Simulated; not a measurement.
Theory: DFT PBE, scalar-relativistic, plane waves, PAW. Settings: cutoff 420 eV, Γ-centred meshes spaced at most about 0.3 Å⁻¹, and about 0.25 Å⁻¹ or finer for metals (2π included), Gaussian smearing. No spin polarisation in the final relaxations.

These are static total energies at zero pressure.

Two relaxed structures of HfH2:

1.

```xyz
3
Lattice="3.1850 0.0000 0.0000 -1.5925 2.7583 0.0000 0.0000 0.0000 3.5860" Properties=species:S:1:pos:R:3 pbc="T T T"
Hf    0.0000    0.0000    1.7930
H     0.0000    1.8389    0.0000
H     0.0000    0.0000    0.0000
```

2.

```xyz
6
Lattice="4.1459 0.0000 0.0000 0.0000 4.1459 0.0000 0.0000 0.0000 3.1852" Properties=species:S:1:pos:R:3 pbc="T T T"
Hf    2.0729    2.0729    0.0000
Hf    0.0000    0.0000    1.5926
H     0.7856    2.0729    1.5926
H     3.3602    2.0729    1.5926
H     2.0729    0.7856    1.5926
H     2.0729    3.3602    1.5926
```

Task: Which form is favoured at zero pressure, and by what margin per atom?

Result: Cell 2 is lower, by 0.37 eV/atom. Cell 1 has space group P-6m2 (No. 187), 10.5 Å³/atom and no gap on its mesh; cell 2 has space group P4/mmm (No. 123), 9.1 Å³/atom and no gap. Counting H atoms around Hf (those within 1.25 times the shortest such distance or 1.15 times the sum of covalent radii), cell 1 has Hf 2 and cell 2 has Hf 8. The denser one is the lower, and pressure would at first widen the difference. In cell 1, Hf has 2 H at 1.79 Å, 6 H at 2.57 Å and 6 Hf at 3.18 Å; around H on its first site lie 3 H at 1.84 Å (long contacts); H on its second site is surrounded by 2 Hf at 1.79 Å and 3 H at 1.84 Å. In cell 2, around Hf on its first site lie 8 H at 2.05 Å, 10 Hf at 3.19–3.34 Å and 8 H at 3.27 Å; Hf on its second site has 8 H at 2.22 Å and 10 Hf at 3.19–3.34 Å; H has 1 H at 1.57 Å, 2 H at 1.82 Å, 2 Hf at 2.05 Å and 2 Hf at 2.22 Å. Both come from invented guesses. A third cell relaxed alike, in I4/mmm (a cell as deposited in COD), lies 0.45 eV/atom below the lower of the two.

These runs have no spin–orbit coupling, which can matter for Hf. With hydrogen, zero-point motion can shift such differences by 10 meV/atom or more. Cells relaxed within their symmetry can be saddle points.

Time and hardware: 3 of the runs behind this (PBE cell relaxation; inputs of 3 to 6 atoms) needed 59 to 81 s of wall time each, on one thread of Intel Xeon Platinum 8259CL (Skylake/Cascade Lake). Launch command: `dft run input.yaml --threads 1 --pin off --max-ram 2560MiB --backend cpu --events-out ev --progress --plain --runs-dir out`. The hosts were shared, and the program was a development build.
